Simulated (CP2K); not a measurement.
Runs of CP2K 2026.2 on CsI. Symmetry: Fm-3m, No. 225, cubic system. Conventional cell: a = 7.810 Å, b = 7.810 Å, c = 7.810 Å, α = 90.00°, β = 90.00°, γ = 90.00°. Cs (site symmetry m-3m) is surrounded by 6 I at 3.91 Å. I (site symmetry m-3m) is surrounded by 6 Cs at 3.91 Å. The cell comes from a database or a generator and needn't be the stable form of this composition.

```tsv
task	level	points a segment of the path (NPOINTS)	bands added on the path	cutoff of the non-local correlation (Ry)	gap on the mesh (eV)	pressure (GPa)
band structure	LDA	6	4	-	3.46	(a)
single point	PW91	-	-	-	(b)	0.3
band structure	HLE17	6	4	-	5.35	0.3
band structure	PBEsol	6	4	-	3.71	-0.3
single point	rev-vdW-DF2	-	-	300	3.67	-0.2
single point	WC	-	-	-	3.80	-0.2
single point	PBE	-	-	-	(c)	0.3
```

Alike in all rows: potentials or basis POTENTIAL_UZH Cs GTH-PBE-q9, I GTH-PBE-q7; TZVP-MOLOPT-PBE-GTH basis; no spin polarisation; cell as given; k mesh 6 × 6 × 6; smearing fermi-dirac 0.05 eV.

Task: Fill in the values left out.

Result: (a) -1.0; (b) 3.91; (c) 3.89.

Caveats: spin-orbit coupling is left out, which moves the levels of the heavy elements; the basis of atomic orbitals isn't converged, which shifts pressures, moduli and gaps; the potentials were made for another functional, which shifts forces and pressure (some runs); the potentials were made for a functional far from this one (some runs).

A k mesh can miss the band edges, and the runs leave out spin-orbit coupling on Cs, I.

Wall times with 2 atoms in the input: LDA band structure, 21 s; PBEsol band structure, 24 s; PBE single point, 28 s; PW91 single point, 29 s; WC single point, 32 s; rev-vdW-DF2 single point, 42 s; HLE17 band structure, 94 s. They ran on one thread of Arm Neoverse V1. Launch command of the longest: `OMP_NUM_THREADS=1 cp2k.psmp -i csi_bands.inp -o csi_bands.out`. The times give a sense of scale, and aren't a controlled comparison. The hosts were shared with other jobs.
